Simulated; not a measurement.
## Telling polymorphs of KCaF3 apart by Ca-43

Computed with an electronic-structure code: DFT, r2SCAN, plane waves and PAW, scalar-relativistic, 500 eV cutoff. Q(Ca-43) = -40.80 mb, I = 7/2. The cells come from the Materials Project (computed, not necessarily observed phases), with the atoms as given. Calculated pressures reach 2 GPa in size in them. Spin–orbit coupling is left out.

Q: Rank the structures by their largest Ca-43 |C_Q|, smallest first.
A. Pnma, 20 atoms in the cell run; Ca site: 6 F at 2.24–2.25 Å
B. P2_1/m, 20 atoms in the cell run; Ca sites: (1) 6 F at 2.27 Å. (2) 6 F at 2.26–2.27 Å.

A: B (0.278 MHz), A (0.414 MHz).

Timing: of two timed runs behind this, the shorter took 49 s of wall time and the longer 89 s, on one thread of AMD EPYC 9R45 (Zen 5) or Arm Neoverse V2. Shared hosts; development build.
